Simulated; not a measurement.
**¹⁴N fingerprints of the forms of TaNO**

Method: Kohn–Sham DFT, PBE, plane waves and PAW, scalar-relativistic, 420 eV cutoff. Q(¹⁴N) = 20.44 mb, I = 1. The cells come from the COD, with the atoms relaxed (PBE, cell held). Calculated pressures reach 3 GPa in size in them. Spin–orbit coupling is left out, which moves gradients at and beside heavy atoms (Ta) by some per cent and at some sites by far more.

**Question.** Rank the structures by their largest ¹⁴N |C_Q|, smallest first.
A.
TaNO
Space group C2/m (No. 12); a = 12.9862, b = 3.8909, c = 6.7254 Å, β = 107.41°.

| site | Wyckoff | site symmetry | x | y | z |
| --- | --- | --- | --- | --- | --- |
| Ta1 | 4i | m | 0.6028 | 0.0000 | 0.2076 |
| Ta3 | 4i | m | 0.3103 | 0.0000 | 0.1948 |
| N5 | 4i | m | 0.7595 | 0.0000 | 0.1482 |
| N7 | 4i | m | 0.4455 | 0.0000 | 0.1367 |
| O9 | 4i | m | 0.1338 | 0.0000 | 0.2110 |
| O11 | 4i | m | 0.3597 | 0.0000 | 0.4933 |
B.
TaNO
Space group P2_1/c (No. 14); a = 4.9900, b = 5.0500, c = 5.2000 Å, β = 99.80°.

| site | Wyckoff | site symmetry | x | y | z |
| --- | --- | --- | --- | --- | --- |
| Ta | 4e | 1 | 0.2938 | 0.0456 | 0.2159 |
| N | 4e | 1 | 0.4428 | 0.7559 | 0.4798 |
| O | 4e | 1 | 0.0621 | 0.3258 | 0.3467 |

**Answer.** B (0.555 MHz), A (0.944 MHz).

Cost: of two timed runs behind this (inputs of 12 atoms), the shorter took 31 s of wall time and the longer 47 s, on 4 threads of Arm Neoverse V1 or Intel Xeon 6975P-C (Granite Rapids). Launch command: `dft run input.yaml --threads 4 --pin off --max-ram 8192MiB --backend cpu --events-out ev --progress --plain --runs-dir out`. The hosts were shared, so the times are rough. The program was a development build.
